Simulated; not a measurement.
**ZrTi under changes of volume**

One of the cells (20.326 Å³/atom); the others are scaled copies at fixed shape and fractional positions:

```
Zr Ti
1.0
     3.11193    0.00000    0.00000
     0.00000    3.11193    0.00000
     0.00000    0.00000    4.19777
Zr Ti
1 1
Direct
  0.50000 0.50000 0.50000
  0.00000 0.00000 0.00000
```

The cell comes from a database or a generator and needn't be the stable form of this composition.

```yaml
Program: an electronic-structure code
Functional: PBE
Potentials_or_basis: all-electron LAPW, scalar-relativistic
Cutoff: 210 eV (chosen from the basis error)
Basis_error_allowed: 0.0005 eV/atom
k_mesh: 9 × 9 × 6
Occupations: fermi-dirac, width 0.05 eV
Spin: no spin polarisation
```

| volume (Å³/atom) | energy over the lowest point (meV/atom) | pressure (GPa) |
| --- | --- | --- |
| 19.106 | 23.16 | 6.6 |
| 19.513 | 9.78 | 4.2 |
| 19.919 | ? | ? |
| 20.326 | 0.00 | 0.0 |
| 20.732 | 2.65 | -1.9 |
| 21.139 | 9.75 | -3.5 |
| 21.545 | 20.94 | -5.1 |

Q: What does the run at 19.919 Å³/atom give?

A: Energy over the lowest point 2.23 meV/atom; pressure 2.0 GPa.

Worked out: A Birch-Murnaghan fit of order 3 (a polynomial in V^(-2/3)) to the other rows has its minimum at 20.30 Å³/atom with B0 = V·E''(V) = 96 GPa and B' = 3.4 at fixed shape and positions, which overstates the stiffness. It gives 2.24 meV/atom at 19.919 Å³/atom, against the run's 2.23, and -dE/dV = 1.9 GPa, against 2.0.

Energies are extrapolated to zero smearing.

Time and hardware: 7 timed runs behind this (PBE single point; inputs of 2 atoms) needed 26 to 29 s of wall time each (median 29 s), on one thread of Arm Neoverse N1. Launch command: `dft run input.yaml --threads 1 --pin off --max-ram 3072MiB --backend cpu --events-out ev --progress --plain --runs-dir out`. The hosts were shared, so the times are rough. The program was a development build.
